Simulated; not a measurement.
RbAu: the effect of functional

The system is RbAu.

```xyz
2
Lattice="4.0705 0.0000 0.0000 0.0000 4.0705 0.0000 0.0000 0.0000 4.0705" Properties=species:S:1:pos:R:3 pbc="T T T"
Au    0.0000    0.0000    0.0000
Rb    2.0352    2.0352    2.0352
```

The cell isn't the ideal one: volume scaled by 0.98.

Alike in all runs:

```yaml
Program: an electronic-structure code
Task: single point
Potentials_or_basis: all-electron LAPW, scalar-relativistic
Cutoff: 133 eV (chosen from the basis error)
Basis_error_allowed: 0.001 eV/atom
k_mesh: 7 × 7 × 7
Occupations: fermi-dirac, width 0.05 eV
Spin: no spin polarisation
```

```csv
functional,gap on the mesh (eV),pressure (GPa)
LDA,?,?
PBEsol,1.03,-0.5
r2SCAN,1.35,0.3
```

Q: What does the run with functional LDA give?

A: gap on the mesh 1.02 eV; pressure -2.1 GPa.

Caveats: spin-orbit coupling is left out, which moves the levels of the heavy elements; an odd mesh through Γ misses points on the zone boundary, where band edges often lie.

Runs at the PBE level aren't shown here.

Wall time of the runs with 2 atoms in the input: LDA single point, 8.1 s; PBEsol single point, 9.5 s; r2SCAN single point, 14 s. They ran on one thread of Intel Xeon at 2.7 GHz. The times give a sense of scale, and aren't a controlled comparison. The hosts were shared with other jobs. The program was a development build.
